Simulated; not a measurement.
A plane-wave DFT run (scalar-relativistic PAW potentials unless the input names others): input and command.

```yaml
crystal:
  lattice:
    - [4.11651552, 0.0, 0.0]
    - [-2.05825776, 3.56500701, 0.0]
    - [0.0, 0.0, 4.62752714]
  atoms:
    - { symbol: Si, position: [0.4765148429, 0.0, 0.3333333333] }
    - { symbol: Si, position: [0.0, 0.4765148429, 0.6666666667] }
    - { symbol: Si, position: [0.5234851571, 0.5234851571, 0.0] }
    - { symbol: O, position: [0.4144616149, 0.255776107, 0.2054400606] }
    - { symbol: O, position: [0.744223893, 0.1586855079, 0.5387733939] }
    - { symbol: O, position: [0.8413144921, 0.5855383851, 0.8721067272] }
    - { symbol: O, position: [0.255776107, 0.4144616149, 0.7945599394] }
    - { symbol: O, position: [0.1586855079, 0.744223893, 0.4612266061] }
    - { symbol: O, position: [0.5855383851, 0.8413144921, 0.1278932728] }
basis:
  ecutwfc: 420
kpoints:
  mp_grid: { grid: [6, 6, 4] }
hamiltonian:
  xc: pbe
scf:
  occupations: { method: gaussian, width: 0.05 }
  max_iter: 60
output:
  forces: true
  eigenvalues: true
  stress: true
```

```bash
dft run input.yaml --threads 2 --pin off --max-ram 5120MiB --backend cpu --events-out ev --progress --plain --runs-dir out
```

Abridged log:
```
Basis set: ecut = 420 eV, 1299 PW (Γ), exchange–correlation on 60×60×64 points (8 copies of the dense FFT grid, shifted against one another)
Bands: 33, of which v1, the nominal top of the filled ones, is band 24 counted from 1 (23 counted from 0)
Symmetry: 6 space group operations
k-points: 24 of 144 (time reversal used)
SCF iter   1: F=—  HF=-5290.405900 eV  |F-HF|=—  |Δ(HF+E_count)|=         —  Δρ=2.01e-2  dr2=1.97e-1  ethr=1.77e-3  ⟨swp⟩=7.0  Hψ=4434  notcnv=0  defer=21
SCF iter   2: F=—  HF=-5290.345994 eV  |F-HF|=—  |Δ(HF+E_count)|=   5.99e-2  Δρ=5.65e-3  dr2=1.93e-2  ethr=4.10e-4  ⟨swp⟩=2.9  Hψ=1689  notcnv=0  defer=71
SCF iter   3: F=—  HF=-5290.347888 eV  |F-HF|=—  |Δ(HF+E_count)|=   1.89e-3  Δρ=1.89e-3  dr2=2.25e-3  ethr=4.01e-5  ⟨swp⟩=2.3  Hψ=1297  notcnv=0  defer=47
automatic band count: iteration 3 solves 32 bands in place of 33: the levels show a gap, and the empty bands left out lie too high to hold charge; the band table lists the bands solved (type scf.n_extra_bands for more)
SCF iter   4: F=—  HF=-5290.350223 eV  |F-HF|=—  |Δ(HF+E_count)|=   2.33e-3  Δρ=4.22e-4  dr2=1.00e-4  ethr=4.68e-6  ⟨swp⟩=2.0  Hψ=1287  notcnv=0  defer=47
SCF iter   5: F=—  HF=-5290.350439 eV  |F-HF|=—  |Δ(HF+E_count)|=   2.17e-4  Δρ=6.04e-5  dr2=1.81e-6  ethr=2.09e-7  ⟨swp⟩=2.0  Hψ=1303  notcnv=0  defer=47
SCF iter   6: F=—  HF=-5290.350405 eV  |F-HF|=—  |Δ(HF+E_count)|=   3.41e-5  Δρ=7.63e-6  dr2=2.97e-8  ethr=2.08e-10  ⟨swp⟩=11.2  Hψ=4205  notcnv=0
SCF iter   7: F=-5290.350405 eV  HF=-5290.350405 eV  |F-HF|=1.16e-9  |Δ(HF+E_count)|=   5.16e-8  Δρ=1.21e-6  dr2=8.89e-10  ethr=6.18e-11  ⟨swp⟩=2.0  Hψ=2436  notcnv=0
SCF 1 converged in 7 iterations: F = -5290.350405 eV  dr2 = 8.89e-10
SCF converged after 7 iterations
Free energy (F): -5290.350405 eV
Harris-Foulkes:  -5290.350405 eV  (|F-HF|=1.16e-9)
Internal energy: -5290.350405 eV  (E = F + TS)
E sigma→0 (E₀):  -5290.350405 eV
Fermi energy:    12.640057 eV
--- Forces (eV/Å), atoms counted from 1 ---
  atom   1  Si     1.39902098     0.00000000     0.00000000
  atom   2  Si    -0.69951049     1.21158771     0.00000000
  atom   3  Si    -0.69951049    -1.21158771     0.00000000
  atom   4  O    -11.38291068     0.80134625     4.65608366
  atom   5  O      4.99746913   -10.25856294     4.65608366
  atom   6  O      6.38544155     9.45721669     4.65608366
  atom   7  O      6.38544155    -9.45721669    -4.65608366
  atom   8  O    -11.38291068    -0.80134625    -4.65608366
  atom   9  O      4.99746913    10.25856294    -4.65608366
--- Stress (GPa, compression-positive) ---
      308.610755       0.000000       0.000000
        0.000000     308.610755       0.000000
        0.000000       0.000000     313.814624
  P = ⅓ Tr σ = 310.3454 GPa (3103.454 kbar)
```

Question: The run was meant for a cell not far from equilibrium. What is wrong with this input?

Answer: The fault is a lattice far too small (lattice vectors times 0.800). Setting it back cures it. The run converged all the same, with an energy at zero smearing 3.5 eV/atom above the reference's, pressure 310.35 GPa, largest force 12.324 eV/Å, gap on the mesh 8.28 eV, so convergence alone doesn't show that an input is right. A reference run of the cell with lattice vectors 5.1456 0.0000 0.0000; -2.5728 4.4563 0.0000; 0.0000 0.0000 5.7844 Å and the atoms in their places converged with pressure -14.30 GPa, largest force 0.798 eV/Å, gap on the mesh 4.86 eV.

It took 6.2 s on 2 threads of Intel(R) Xeon(R) Processor @ 2.50GHz (Skylake/Cascade Lake), on a shared host, peak memory 0.33 GiB.